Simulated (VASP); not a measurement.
## SnS: relaxation of cell and atoms with PBE

Crystal: SnS.

```
Sn S
1.0
     2.07400   -5.74000    0.00000
     2.07400    5.74000    0.00000
     0.00000    0.00000    4.17700
Sn S
2 2
Direct
  0.88000 0.12000 0.25000
  0.12000 0.88000 0.75000
  0.65100 0.34900 0.25000
  0.34900 0.65100 0.75000
```

Measurements of this composition are mostly on another form, of space group No. 62.

```yaml
Program: VASP 6.6.1
Task: relaxation of cell and atoms
Functional: PBE
Potentials_or_basis: VASP PAW PBE potentials, release 64 (Sn_d, S)
Cutoff: 520 eV
k_mesh: 7 × 7 × 7
Occupations: gaussian, width 0.1 eV
Spin: no spin polarisation
Further_INCAR_settings: ALGO = Normal; EDIFF = 1e-06; IBRION = 2; EDIFFG = -0.01; NSW = 90; ISIF = 3
```

| Property | Result |
| --- | --- |
| Relaxed volume | 25.00 Å³/atom |
| Relaxed cell | a = 6.246 Å, b = 6.246 Å, c = 4.118 Å, α = 90.00°, β = 90.00°, γ = 141.50° |
| Space group after relaxing (to 0.05 Å) | Cmcm (No. 63) |
| Energy gained by relaxing | 12.3 meV/atom |
| Ionic steps | 11 |
| Pressure after relaxing | 0.0 GPa |
| Largest force after relaxing | 0.006 eV/Å |
| Band gap on the k mesh | 0.55 eV, indirect (least direct gap 1.14 eV) |

Forces on the atoms (eV/Å):
```
Sn   0.000  0.000  0.000
Sn   0.000  0.000  0.000
S    0.000 -0.006  0.000
S    0.000  0.006  0.000
```

Step by step:
| step | energy change (eV) | largest force (eV/Å) | pressure (GPa) | volume (Å³) |
| --- | --- | --- | --- | --- |
| 1 | 0.0000 | 0.4272 | -1.42 | 99.45 |
| 2 | -0.0260 | 0.1503 | 0.70 | 96.31 |
| 3 | -0.0260 | 0.1636 | 0.62 | 96.43 |
| 4 | -0.0351 | 0.1683 | 0.44 | 97.01 |
| 5 | -0.0388 | 0.1763 | 0.25 | 97.76 |
| 6 | -0.0460 | 0.1107 | 0.05 | 98.85 |
| 7 | -0.0491 | 0.0270 | -0.14 | 100.21 |
| 8 | -0.0491 | 0.0239 | -0.18 | 100.26 |
| 9 | -0.0492 | 0.0324 | 0.14 | 99.84 |
| 10 | -0.0493 | 0.0059 | 0.00 | 100.03 |
| 11 | -0.0494 | 0.0064 | 0.01 | 100.00 |

Final structure:
```xyz
4
Lattice="2.0593 -5.8964 0.0000 2.0593 5.8964 0.0000 0.0000 0.0000 4.1175" Properties=species:S:1:pos:R:3 pbc="T T T"
Sn    2.0593   -4.3828    1.0294
Sn    2.0593    4.3828    3.0881
S     2.0593   -1.7821    1.0294
S     2.0593    1.7821    3.0881
```

Levels at points of the mesh, in eV from the valence-band top:
```tsv
k point	band 17	band 18	band 19	band 20	band 21	band 22	band 23	band 24
(0.00, 0.00, 0.00)	-3.41	-2.43	-2.05	-0.69	3.60	4.06	4.09	4.87
```

Run time: 6.6 min on 1 thread of Intel(R) Xeon(R) 6975P-C (Granite Rapids), on a shared host, peak memory 0.35 GiB.

Caveat: spin-orbit coupling is left out, which moves the levels of the heavy elements; an odd mesh through Γ misses points on the zone boundary, where band edges often lie. Zero-point motion and thermal expansion aren't in these numbers.
